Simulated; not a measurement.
LuO2H2Cl (from a published structure, hydrogen sites as listed) at its r2SCAN+rVV10 geometry, run at 3 levels of theory. Computed at 0 K without zero-point motion; no magnetic order is allowed.

The PBE+SOC input:
```yaml
crystal:
  lattice:
    - [6.1307616523, 0.0, -0.0012770514]
    - [0.0, 3.4922536563, 0.0]
    - [-1.6733482135, 0.0, 6.2992686297]
  atoms:
    - { symbol: Lu, position: [0.2796069328, 0.25, 0.1073080523] }
    - { symbol: Lu, position: [0.7203930672, 0.75, 0.8926919477] }
    - { symbol: H, position: [0.1270631163, 0.75, 0.76480377] }
    - { symbol: H, position: [0.8729368837, 0.25, 0.23519623] }
    - { symbol: H, position: [0.632705842, 0.75, 0.306434173] }
    - { symbol: H, position: [0.367294158, 0.25, 0.693565827] }
    - { symbol: Cl, position: [0.226598899, 0.75, 0.4237472643] }
    - { symbol: Cl, position: [0.773401101, 0.25, 0.5762527357] }
    - { symbol: O, position: [0.1052979906, 0.75, 0.9068969626] }
    - { symbol: O, position: [0.8947020094, 0.25, 0.0931030374] }
    - { symbol: O, position: [0.5436154798, 0.75, 0.160245281] }
    - { symbol: O, position: [0.4563845202, 0.25, 0.839754719] }
kpoints:
  mp_grid: { grid: [4, 8, 4] }
  band_path:
    path:
      - [0.0, 0.0, 0.0]
      - [0.0, 0.5, 0.0]
      - [0.0, 0.5, 0.5]
      - [0.0, 0.0, 0.5]
      - [-0.5, 0.0, 0.5]
      - [-0.5, 0.5, 0.5]
      - [-0.5, 0.5, 0.0]
      - [-0.5, 0.0, 0.0]
    npoints: 1
hamiltonian:
  xc: pbe
scf:
  occupations: { method: fixed }
  n_extra_bands: 14
magnetization:
  noncollinear: true
  spin_orbit: true
output:
  forces: true
  stress: true
  eigenvalues: true
```

Main results, then, where recorded, the levels near the gap in eV from the Fermi energy (columns number the bands from 0), one row a point of the path (Γ, Z, D, B, A, E, C₂, Y₂):
```
Crystal: 12 atoms, lattice volume = 134.861 Å³
Symmetry: 4 space group operations + 4 with time reversal
Magnetic group: BNS 11.51 (UNI 58)
```
```
Basis set: ecut = 420 eV, 2643 PW (Γ)
Bands: 106, of which v1, the nominal top of the filled ones, is band 92 counted from 1 (91 counted from 0)
k-points: 50 of 128
Free energy (F): -34005.845287 eV
Fermi energy:    7.338803 eV
--- Forces (eV/Å), atoms counted from 1 ---
  atom   1  Lu    -0.02597      0.00000      0.13202
  atom   2  Lu      0.02597      0.00000    -0.13202
  atom   3  H       0.13075      0.00000    -0.33112
  atom   4  H     -0.13075      0.00000      0.33112
  atom   5  H       0.10337      0.00000      0.36216
  atom   6  H     -0.10337      0.00000    -0.36216
  atom   7  Cl    -0.01950      0.00000      0.06616
  atom   8  Cl      0.01950      0.00000    -0.06616
  atom   9  O     -0.11934      0.00000      0.18033
  atom  10  O       0.11934      0.00000    -0.18033
  atom  11  O     -0.07892      0.00000    -0.21495
  atom  12  O       0.07892      0.00000      0.21495
--- Stress (GPa, compression-positive) ---
        4.408935       0.000000       0.072051
        0.000000       4.010197       0.000000
        0.072051       0.000000       4.892708
  P = ⅓ Tr σ = 4.4373 GPa (44.373 kbar)
```
```tsv
band_84	band_85	band_86	band_87	band_88	band_89	band_90	band_91	band_92	band_93	band_94	band_95	band_96	band_97
-0.847	-0.847	-0.803	-0.803	-0.235	-0.235	0.000	0.000	4.801	4.801	5.197	5.197	6.319	6.319
-0.804	-0.804	-0.804	-0.804	-0.647	-0.647	-0.647	-0.647	6.249	6.249	6.249	6.249	6.785	6.785
-0.852	-0.852	-0.852	-0.852	-0.710	-0.710	-0.710	-0.710	6.389	6.389	6.389	6.389	6.649	6.649
-0.544	-0.544	-0.477	-0.477	-0.440	-0.440	-0.212	-0.212	5.383	5.383	5.600	5.600	6.420	6.420
-0.544	-0.544	-0.520	-0.520	-0.373	-0.373	-0.369	-0.369	5.089	5.089	5.483	5.483	6.725	6.725
-0.962	-0.962	-0.962	-0.962	-0.521	-0.521	-0.521	-0.521	6.278	6.278	6.278	6.278	7.076	7.076
-0.995	-0.995	-0.995	-0.995	-0.359	-0.359	-0.359	-0.359	6.197	6.197	6.197	6.197	6.898	6.898
-0.780	-0.780	-0.663	-0.663	-0.619	-0.619	-0.454	-0.454	5.371	5.371	5.439	5.439	6.671	6.671
```

The PBE+SOC gap is direct at Γ: 4.80 eV.

r2SCAN. Against the first input these blocks differ (the band path and keys that only write files left aside):
```yaml
hamiltonian:
  xc: r2scan
scf:
  occupations: { method: fixed }
  n_extra_bands: 7
```
(magnetization left out)

```
Basis set: ecut = 500 eV, 3437 PW (Γ)
Bands: 53, of which v1, the nominal top of the filled ones, is band 46 counted from 1 (45 counted from 0)
k-points: 50 of 128
Free energy (F): -34009.310134 eV
Fermi energy:    6.915496 eV
--- Forces (eV/Å), atoms counted from 1 ---
  atom   1  Lu    -0.00564      0.00000      0.00713
  atom   2  Lu      0.00564      0.00000    -0.00713
  atom   3  H     -0.02788      0.00000      0.06155
  atom   4  H       0.02788      0.00000    -0.06155
  atom   5  H     -0.01951      0.00000    -0.06245
  atom   6  H       0.01951      0.00000      0.06245
  atom   7  Cl      0.00502      0.00000    -0.00203
  atom   8  Cl    -0.00502      0.00000      0.00203
  atom   9  O       0.02506      0.00000    -0.06155
  atom  10  O     -0.02506      0.00000      0.06155
  atom  11  O       0.01472      0.00000      0.06494
  atom  12  O     -0.01472      0.00000    -0.06494
--- Stress (GPa, compression-positive) ---
        1.280479       0.000000       0.046814
        0.000000       1.310726       0.000000
        0.046806       0.000000       0.954277
  P = ⅓ Tr σ = 1.1818 GPa (11.818 kbar)
```
```tsv
band_42	band_43	band_44	band_45	band_46	band_47	band_48
-0.870	-0.852	-0.222	0.000	5.358	5.941	6.947
-0.854	-0.854	-0.651	-0.651	6.864	6.864	7.417
-0.901	-0.901	-0.715	-0.715	7.008	7.008	7.286
-0.532	-0.504	-0.464	-0.199	5.970	6.182	7.046
-0.545	-0.536	-0.394	-0.379	5.663	6.043	7.408
-1.028	-1.028	-0.521	-0.521	6.871	6.871	7.740
-1.072	-1.072	-0.358	-0.358	6.841	6.841	7.515
-0.816	-0.697	-0.654	-0.460	5.930	6.017	7.356
```

The r2SCAN gap is direct at Γ: 5.36 eV. With the atoms held, the mean pressure is +1.18 GPa (compression positive).

HSE06. Against the first input these blocks differ (the band path and keys that only write files left aside):
```yaml
kpoints:
  mp_grid: { grid: [4, 4, 2] }
hamiltonian:
  xc: hse06
scf:
  occupations: { method: fixed }
  n_extra_bands: 7
```
(magnetization left out)

```
Basis set: ecut = 420 eV, 2643 PW (Γ)
Bands: 53, of which v1, the nominal top of the filled ones, is band 46 counted from 1 (45 counted from 0)
k-points: 18 of 32
Exchange kernel: α = 0.2500, screened, ω = 0.2079 Å⁻¹, Wigner–Seitz truncation, v(0) = 1021.5093 eV·Å³, q-mesh 4×4×2
hybrid outer 1: dexx = +4.077e-2 eV, tail = 9.91e-4 eV
hybrid outer 2: dexx = +4.383e-6 eV, tail = 2.24e-7 eV, Δε = 6.47e-3 eV, ΔF = 4.96e-3 eV/Å
hybrid outer 3: dexx = +3.526e-9 eV, tail = 1.72e-9 eV, Δε = 1.06e-4 eV, ΔF = 1.33e-4 eV/Å
Free energy (F): -33972.715484 eV
Fermi energy:    6.286058 eV
--- Forces (eV/Å), atoms counted from 1 ---
  atom   1  Lu    -0.00330      0.00000    -0.00342
  atom   2  Lu      0.00330      0.00000      0.00342
  atom   3  H     -0.09749      0.00000      0.21010
  atom   4  H       0.09749      0.00000    -0.21010
  atom   5  H     -0.07081      0.00000    -0.20002
  atom   6  H       0.07081      0.00000      0.20002
  atom   7  Cl      0.01108      0.00000      0.01307
  atom   8  Cl    -0.01108      0.00000    -0.01307
  atom   9  O       0.08002      0.00000    -0.21984
  atom  10  O     -0.08002      0.00000      0.21984
  atom  11  O       0.02384      0.00000      0.24238
  atom  12  O     -0.02384      0.00000    -0.24238
--- Stress (GPa, compression-positive) ---
        2.318752       0.000000       0.087950
        0.000000       2.654427       0.000000
        0.087951       0.000000       1.318908
  P = ⅓ Tr σ = 2.0974 GPa (20.974 kbar)
```
```tsv
band_42	band_43	band_44	band_45	band_46	band_47	band_48
-1.002	-0.823	-0.204	0.000	6.379	6.794	8.012
-0.999	-0.999	-0.697	-0.697	7.930	7.930	8.495
-1.061	-1.061	-0.741	-0.741	8.075	8.075	8.301
-0.712	-0.546	-0.405	-0.175	7.015	7.270	8.091
-0.616	-0.585	-0.456	-0.361	6.689	7.120	8.426
-1.223	-1.223	-0.540	-0.540	7.936	7.936	8.789
-1.197	-1.197	-0.403	-0.403	7.842	7.842	8.649
-0.973	-0.807	-0.613	-0.455	7.018	7.052	8.370
```

The HSE06 gap is direct at Γ: 6.38 eV. The mean pressure at these positions is +2.1 GPa, compression counted positive. The stress of a hybrid is loosely converged here.

The hybrids run on coarser meshes, which limits their stresses and small splittings of levels.

Totals of different functionals, or with and without spin-orbit coupling, can't be compared.

Only the levels marked +SOC include spin-orbit coupling.

Timing: 6 timed runs behind this (inputs of 12 atoms) took 5.1 to 47 s of wall time each (median 19 s), on one NVIDIA H100 GPU, with 2 threads of AMD EPYC 7R13 (Zen 3). Among them: r2SCAN single point, 5.1 s; PBE band structure, 7.8 s; r2SCAN+rVV10 relaxation, 22 s; HSE06 single point, 47 s. Each time covers all that its run computed. The hosts were shared, and the program was a development build.
